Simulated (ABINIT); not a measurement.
The system is MnIr.

```
Ir Mn
1.0
     2.72590    0.00000    0.00000
     0.00000    2.72590    0.00000
     0.00000    0.00000    3.64300
Ir Mn
1 1
Cartesian
  0.0000 0.0000 0.0000
  1.3629 1.3629 1.8215
```

Alike in all runs: program ABINIT 10.8.3 (patched build); functional PBE; potentials or basis JTH PAW PBE v2.0; cutoff 707 eV; k mesh 8 × 8 × 6; occupations fermi-dirac, width 0.05 eV.

The same cell was started in several ways:

```tsv
start	free energy over the lowest (meV/atom)	net moment (μB)	site or absolute moments (μB)	gap
no spin polarisation	68.3	-	-	none (metal or under the smearing width)
collinear spin, ferromagnetic start of up to 5 μB	0.0	1.46	Ir -0.17; Mn +1.58	none (metal or under the smearing width)
collinear spin, antiferromagnetic start of up to 4 μB	0.0	-1.46	Ir +0.17; Mn -1.58	none (metal or under the smearing width)
collinear spin, ferromagnetic start of up to 4 μB	0.0	1.46	Ir -0.17; Mn +1.58	none (metal or under the smearing width)
collinear spin, ferrimagnetic start of up to 2 μB	0.0	-1.46	Ir +0.17; Mn -1.58	none (metal or under the smearing width)
```

Allowing spin polarisation gains 68 meV/atom. A still lower state may exist.

Caveats: small starting moments can end in a higher magnetic state in this program (some runs); the moment fell far below its start of 5 μB, so a state of higher moment may lie lower in energy (some runs).

Time and hardware: 5 timed runs behind this (PBE single point; inputs of 2 atoms) took 50 s to 2.5 min of wall time each (median 2.3 min), on one thread of Arm Neoverse V1. Launch command: `abinit run.abi > log 2>&1`. The hosts were shared with other jobs.
